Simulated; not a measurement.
Clean, relaxed (100) surface of ZrO$_{2}$, space group Fm-3m (No. 225) (top face towards +c; atoms held fixed, by place in the list: 1, 2, 3, 4, 5):

```
CELL_PARAMETERS angstrom
3.59877 0.00000 0.00000
0.00000 3.59877 0.00000
0.00000 0.00000 23.36179
ATOMIC_POSITIONS crystal
O 0.50000 0.00000 0.36384
O 0.00000 0.50000 0.36384
Zr 0.50000 0.50000 0.41831
O 0.00000 0.50000 0.47277
O 0.50000 0.00000 0.47277
Zr 0.00000 0.00000 0.51944
O 0.50000 0.00000 0.58342
O 0.00000 0.50000 0.58342
Zr 0.50000 0.50000 0.62581
```

Level of theory: DFT r2SCAN, scalar-relativistic, plane waves, PAW. Settings: cutoff 500 eV, Γ-centred mesh 7×7×1 on the computed 9-atom cell, Gaussian smearing of 0.05 eV; no spin polarisation. The cell repeats along c with a dipole correction in the vacuum.

With the adsorbate the run is spin-polarised, so any moments that the slab's own atoms take up count into E_ads.

E_ads counts from the clean slab and the free adsorbate (spin-polarised where it has unpaired electrons); negative means bound. With the adsorbate the cell is lengthened along c to keep the vacuum.

**Question.** F (atom) is put at the hollow (O-O) at (0.75, 0.75) site, one adsorbate per 13.0 Å². What structure does it relax to?

**Answer.** E_ads = -6.81 eV. Contacts: F–Zr 2.00 Å.

```yaml
crystal:
  lattice:
    - [3.59877, 0.00000, 0.00000]
    - [0.00000, 3.59877, 0.00000]
    - [0.00000, 0.00000, 25.36179]
  atoms:
    - { symbol: O, position: [0.50000, 0.00000, 0.33515] }
    - { symbol: O, position: [0.00000, 0.50000, 0.33515] }
    - { symbol: Zr, position: [0.50000, 0.50000, 0.38532] }
    - { symbol: O, position: [0.00000, 0.50000, 0.43549] }
    - { symbol: O, position: [0.50000, 0.00000, 0.43549] }
    - { symbol: Zr, position: [0.99999, 0.99999, 0.47763] }
    - { symbol: O, position: [0.49694, 0.99929, 0.53808] }
    - { symbol: O, position: [0.99929, 0.49694, 0.53808] }
    - { symbol: Zr, position: [0.50484, 0.50484, 0.57720] }
    - { symbol: F, position: [0.76073, 0.76073, 0.63692] }
```

Each end is the local minimum or symmetric point that its start leads to. This ideal cut is polar: the work functions of its two faces differ by 4.8 eV. Real polar faces reconstruct or get covered, and then bind electron donors or acceptors far more weakly. The slab is only 6.4 Å thick, so the energies aren't converged with thickness.

For at least one of the starts the bottom face's work function also shifts by over 0.1 eV: the slab is too thin to screen the adsorbate, so the work functions aren't converged with thickness.

The ends differ in their magnetic moment (1.7, -1.0 μB a cell), so part of the order can come from the spin state that each run reached.

The state reached may not be the lowest one.

The reference crystal is the fluorite-type form of ZrO2, which isn't its usual structure.

Wall-clock times, where recorded: r2SCAN cell relaxation (3 atoms), 12 s on one thread of Arm Neoverse V1; r2SCAN relaxation (3 runs, 9 to 10 atoms), 2.1 to 14 min each on 2 threads of Arm Neoverse V2; r2SCAN single point, 14 min on 8 threads (processor not recorded). Launch command of the longest: `dft run input.yaml --threads 2 --pin off --max-ram 5120MiB --backend cpu --events-out ev --progress --plain --runs-dir out`. Each time covers all that its run computed. Some hosts were shared with other jobs. The program was a development build.
